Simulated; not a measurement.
## LuNi2B2C: what a change of scf.occupations.width, hamiltonian.hubbard does

All numbers are calculated (PBE, no spin polarisation, no spin-orbit coupling; PAW set soft_2, 420 eV, k-mesh 12×12×12), not measured. These are the settings of the reference run.

Cell:

```
CELL_PARAMETERS angstrom
-1.73553 1.73553 5.27693
1.73553 -1.73553 5.27693
1.73553 1.73553 -5.27693
ATOMIC_POSITIONS crystal
B 0.35860 0.35860 0.00000
B 0.64140 0.64140 0.00000
C 0.50000 0.50000 0.00000
Lu 0.00000 0.00000 0.00000
Ni 0.75000 0.25000 0.50000
Ni 0.25000 0.75000 0.50000
```

The reference run of this cell is solved again as a single point with these keys changed:

| key | reference run | changed run |
| --- | --- | --- |
| scf.occupations.width | 0.05 | 0.025 |
| hamiltonian.hubbard | not typed | {sites: [{species: Ni, l: d, u_eff: 2.0}], double_counting: fll} |

Q: How far do the results move?

A: 

```
            quantity  reference run  changed run
      pressure (GPa)            0.0          0.1
largest force (eV/Å)           0.00         0.05
gap on the mesh (eV)           0.00         0.00
```

The Hamiltonian isn't the same, so energies aren't compared. It took 12 iterations.

Caveats: the reference run: a metal with Cr, Mn, Fe, Co or Ni was run without spin, and may be magnetic; a single point, atoms not relaxed again; a change of U can also leave the f or d shell in another state.

Of two timed runs behind this (inputs of 6 atoms), the shorter took 8.4 s of wall time and the longer 47 s, on 8 threads of Arm Neoverse V1. Among them: PBE cell relaxation, 47 s. Launch command: `dft run input.yaml --threads 8 --pin off --max-ram 14336MiB --backend cpu --events-out ev --progress --plain --runs-dir out`. The hosts were shared with other jobs. The program was a development build.
